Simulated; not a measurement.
**ZnAg: response to strain**

ZnAg is deformed so: equal xy, yz and zx engineering shear strains of -1 %. What stress and forces result, by LAPW, PAW and all-electron datasets made for the crystal?

Program: an electronic-structure code. Level of theory: DFT r²SCAN, scalar-relativistic. These are calculated values, not measurements.

### Step 1. The structure to begin with

It takes space group Pm-3m (No. 221, cubic). The conventional cell has a = 3.142 Å, b = 3.142 Å, c = 3.142 Å, α = 90.00°, β = 90.00°, γ = 90.00°. Around Zn (site symmetry m-3m) lie 8 Ag at 2.72 Å. Ag (site symmetry m-3m) has 8 Zn at 2.72 Å as nearest neighbours.

As a file:

```xyz
2
Lattice="3.1423 0.0000 0.0000 0.0000 3.1423 0.0000 0.0000 0.0000 3.1423" Properties=species:S:1:pos:R:3 pbc="T T T"
Zn    1.5712    1.5712    1.5712
Ag    0.0000    0.0000    0.0000
```

Atoms are numbered in the order of the input: Zn1, Ag2.

### Step 2. After the deformation

Space group Pm-3m before, R-3m after.

### Step 3. LAPW, all electrons

The input, input.yaml:

```yaml
crystal:
  lattice:
    - [3.14233597, -0.0157116798, -0.0157116798]
    - [-0.0157116798, 3.14233597, -0.0157116798]
    - [-0.0157116798, -0.0157116798, 3.14233597]
  atoms:
    - { symbol: Zn, position: [0.5, 0.5, 0.5] }
    - { symbol: Ag, position: [0.0, 0.0, 0.0] }
kpoints:
  mp_grid: { grid: [12, 12, 12] }
scf:
  occupations: { method: fermi_dirac, width: 0.05 }
hamiltonian:
  xc: r2scan
  pseudopotentials: { kind: all_electron, lapw: { basis_error: 0.00025 } }
output:
  forces: true
  stress: true
  eigenvalues: true
```

Output, cut to the lines that bear on the results:

```text
LAPW: plane waves up to 9.049 Å⁻¹, error target 2.5e-4 eV per atom; small_component_spin mean_spin; Zn in spheres of 1.325 Å, 20 of its electrons in bands, Dirac shells []; Ag in spheres of 1.370 Å, 29 of its electrons in bands, Dirac shells []
[...]
Pseudopotentials: kind: all_electron
Pseudopotential: Zn, LAPW, valence charge 20, Koelling and Harmon's equation, gaussian nucleus
Pseudopotential: Ag, LAPW, valence charge 29, Koelling and Harmon's equation, gaussian nucleus
Functional definition: r2SCAN
[...]
Crystal: 2 atoms, lattice volume = 31.026 Å³
Basis set: ecut = 311.9521036528151 eV, 389 PW (Γ), exchange–correlation at level 3
Bands: 30, of which v1, the nominal top of the filled ones, is band 25 counted from 1 (24 counted from 0)
Symmetry: 12 space group operations
Space group: R-3m (ITA 166), of the structure as read, at distance tolerance 3.1e-5 Å
k-points: 189 of 1728
[...]
SCF iter   1: F=—  HF=-193558.396509 eV  |F-HF|=—  |Δ(HF+E_count)|=         —  Δρ=2.22e-2  dr2=1.14e-1  dr2_τ=6.02e-1  ethr=2.33e-4  ⟨swp⟩=3.0  Hψ=36708  notcnv=0
[...]
the basis was enlarged: its passes take 3.0 MiB over the memory plan, 1 of 1 planned eigensolver slots
[...]
SCF iter  10: F=-193558.233331 eV  HF=-193558.233331 eV  |F-HF|=3.52e-9  |Δ(HF+E_count)|=   1.97e-8  Δρ=5.41e-6  dr2=3.75e-9  dr2_τ=7.11e-8  ethr=8.60e-10  ⟨swp⟩=2.0  Hψ=15979  notcnv=0
[...]
SCF converged after 10 iterations
Free energy (F): -193558.233331 eV
[...]
E sigma→0 (E₀):  -193558.231711 eV
Entropy (-TS):   -0.003239 eV (-1.620 meV/atom)
Fermi energy:    17.352234 eV
[...]
--- Forces (eV/Å), atoms counted from 1 ---
  atom   1  Zn     0.00000000    -0.00000000     0.00000000
  atom   2  Ag    -0.00000000    -0.00000000    -0.00000000
[...]
--- Stress (GPa, compression-positive) ---
        0.030648       0.600862       0.600862
        0.600862       0.030648       0.600862
        0.600862       0.600862       0.030648
  P = ⅓ Tr σ = 0.0306 GPa (0.306 kbar)
--- Band table (eV; the first three rows and the last of 189) ---
[...]
```

Run time: 43 s. Hardware: 1 thread, shared host.

Read from it: pressure 0.03 GPa; no gap.

### Step 4. Frozen-core PAW

Changes to input.yaml since step 3:

```diff
@@ -14,3 +14,3 @@
   xc: r2scan
-  pseudopotentials: { kind: all_electron, lapw: { basis_error: 0.00025 } }
+  pseudopotentials: { kind: paw }
 output:
@@ -19 +19,2 @@
   eigenvalues: true
+  efg: { contact_densities: true }
```

Output, cut to the lines that bear on the results:

```text
Ag: output.efg is read without spin–orbit coupling, which moves field gradients at and beside such atoms by some per cent and up to a factor of two; PAW files take it under magnetization.noncollinear and magnetization.spin_orbit
[...]
Pseudopotentials: kind: paw
Pseudopotential: Zn, paw, valence charge 12, recommended cutoff 500 eV (meta_gga)
Pseudopotential: Ag, paw, valence charge 19, recommended cutoff 500 eV (meta_gga)
[... 1 set-up line as earlier in the session ...]
[...]
Crystal: 2 atoms, lattice volume = 31.026 Å³
Basis set: ecut = 500 eV, 769 PW (Γ), exchange–correlation on 96×96×96 points (64 copies of the dense FFT grid, shifted against one another)
Bands: 20, of which v1, the nominal top of the filled ones, is band 16 counted from 1 (15 counted from 0)
[... 2 set-up lines as earlier in the session ...]
k-points: 189 of 1728
[...]
  atom   1  Zn     0.00000000     0.00000000     0.00000000
  atom   2  Ag    -0.00000000    -0.00000000    -0.00000000
[...]
--- Stress (GPa, compression-positive) ---
       -0.022666       0.599749       0.599749
        0.599749      -0.022666       0.599749
        0.599749       0.599749      -0.022666
  P = ⅓ Tr σ = -0.0227 GPa (-0.227 kbar)
--- PAW observables at the nuclei: V_zz in 10²¹ V/m², potentials from the cell's mean, atoms counted from 1 ---
  atom   1  Zn V_zz =    -0.314454   η = 0.0000   by run symmetry: allowed
            electrostatic potential = -3950.806052 V   contact ρ = 166457.760702 e/Å³
  atom   2  Ag V_zz =    -0.121654   η = 0.0000   by run symmetry: allowed
            electrostatic potential = -7480.946282 V   contact ρ = 947792.963795 e/Å³
--- Band table (eV; the first three rows and the last of 189) ---
  k-point 0: bands = ["-80.1664", "-42.7570", "-42.7472", "-42.7472", "5.2794", "6.8677", "6.8677", "7.4856", "7.5265", "7.5265", "9.3858", "9.3858", "10.5714", "10.5714", "10.5829", "20.8340", "20.9199", "20.9199", "26.3998", "26.5987"]
[...]
```

Wall time 9.5 s (1 thread, shared host).

In short: pressure -0.02 GPa; no gap; Vzz Zn1 -0.31 (η = 0.00), Ag2 -0.12 (η = 0.00) (10²¹ V/m²).

### Step 5. All-electron PAW on datasets made for the crystal

Changes to input.yaml since step 4:

```diff
@@ -14,3 +14,3 @@
   xc: r2scan
-  pseudopotentials: { kind: paw }
+  pseudopotentials: { kind: all_electron, datasets: crystal }
 output:
```

Output, cut to the lines that bear on the results:

```text
[...]
Ag: output.efg is read without spin–orbit coupling, which moves field gradients at and beside such atoms by some per cent and up to a factor of two; PAW files take it under magnetization.noncollinear and magnetization.spin_orbit
[...]
[... 1 set-up line as earlier in the session ...]
Pseudopotential: Zn, paw, valence charge 12, recommended cutoff 260 eV (normal), Koelling and Harmon's equation, gaussian nucleus
Pseudopotential: Ag, paw, valence charge 19, recommended cutoff 260 eV (normal), Koelling and Harmon's equation, gaussian nucleus
[... 1 set-up line as earlier in the session ...]
[...]
Crystal: 2 atoms, lattice volume = 31.026 Å³
Basis set: ecut = 260 eV, 287 PW (Γ), exchange–correlation on 72×72×72 points (27 copies of the dense FFT grid, shifted against one another)
Bands: 20, of which v1, the nominal top of the filled ones, is band 16 counted from 1 (15 counted from 0)
[...]
  atom   1  Zn     0.00000000     0.00000000     0.00000000
  atom   2  Ag    -0.00000000     0.00000000     0.00000000
[...]
--- Stress (GPa, compression-positive) ---
        0.047266       0.599600       0.599600
        0.599600       0.047266       0.599600
        0.599600       0.599600       0.047266
  P = ⅓ Tr σ = 0.0473 GPa (0.473 kbar)
--- PAW observables at the nuclei: V_zz in 10²¹ V/m², potentials from the cell's mean, atoms counted from 1 ---
  atom   1  Zn V_zz =    -0.320585   η = 0.0000   by run symmetry: allowed
            electrostatic potential = -3950.641655 V   contact ρ = 166427.751030 e/Å³
  atom   2  Ag V_zz =    -0.124435   η = 0.0000   by run symmetry: allowed
            electrostatic potential = -7481.459722 V   contact ρ = 946866.873538 e/Å³
--- Band table (eV; the first three rows and the last of 189) ---
  k-point 0: bands = ["-78.0075", "-40.5933", "-40.5841", "-40.5841", "7.4569", "9.0504", "9.0504", "9.6708", "9.7115", "9.7115", "11.5635", "11.5635", "12.7469", "12.7469", "12.7589", "23.0062", "23.0925", "23.0925"]
[...]
```

Run time: 41 s. Hardware: 1 thread, shared host.

This run gives: pressure 0.05 GPa; no gap; Vzz Zn1 -0.32 (η = 0.00), Ag2 -0.12 (η = 0.00) (10²¹ V/m²).

### Step 6. Side by side

Stress (GPa, compression positive):

```
          method     xx     yy     zz    yz    xz    xy
            LAPW   0.03   0.03   0.03  0.60  0.60  0.60
             PAW  -0.02  -0.02  -0.02  0.60  0.60  0.60
crystal datasets   0.05   0.05   0.05  0.60  0.60  0.60
```

| method | pressure (GPa) | Vzz Zn1 (10²¹ V/m²) | Vzz Ag2 (10²¹ V/m²) | SCF cycles, all passes | time |
| --- | --- | --- | --- | --- | --- |
| LAPW | 0.03 | – | – | 10 | 43 s |
| PAW | -0.02 | -0.31 | -0.12 | 7 | 9.5 s |
| crystal datasets | 0.05 | -0.32 | -0.12 | 13 | 41 s |

### Step 7. What came out

| quantity | value |
| --- | --- |
| pressure | LAPW 0.03, PAW -0.02, crystal datasets 0.05 GPa |
| largest shear or deviatoric stress (LAPW) | 0.60 GPa |

**Reading.** The largest part of the stress beyond the pressure is 0.60 GPa in size; the atoms are carried along and not relaxed. No run of the undeformed cell stands beside it, so the pressure holds what the given cell had before the change. PAW: stress within 0.05 GPa of LAPW. Crystal datasets: stress within 0.02 GPa of LAPW.
